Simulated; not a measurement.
# CuPd: the effect of target pressure

Crystal: CuPd.

```
Pd Cu
1.0
     1.35458    0.78207    4.21895
    -1.35458    0.78207    4.21895
     0.00000   -1.56413    4.21895
Pd Cu
1 1
Direct
  0.50000 0.50000 0.50000
  0.00000 0.00000 0.00000
```

The cell comes from a database or a generator and needn't be the stable form of this composition.

Alike in all runs:

```yaml
Program: an electronic-structure code
Task: relaxation of cell and atoms
Functional: PBEsol
Potentials_or_basis: all-electron LAPW, scalar-relativistic
Basis_error_allowed: 0.001 eV/atom
k_mesh: 11 × 11 × 11
Occupations: fermi-dirac, width 0.05 eV
Spin: no spin polarisation
```

Each run relaxes the cell or the atoms first.

One run gave: relaxed volume 12.02 Å³/atom. Which target pressure did it use?
A. 10 GPa
B. 20 GPa
C. 5 GPa
D. 30 GPa
E. 0 GPa

B.

```tsv
target pressure	relaxed volume (Å³/atom)
0 GPa	13.10
5 GPa	12.78
10 GPa	12.49
20 GPa	12.02
30 GPa	11.64
```

Time and hardware: 5 timed runs behind this (PBEsol cell relaxation; inputs of 2 atoms) needed 3.9 to 5.8 min of wall time each (median 4.8 min), on one thread of Intel Xeon at 2.5 GHz (Skylake/Cascade Lake). The hosts were shared with other jobs. The program was a development build.
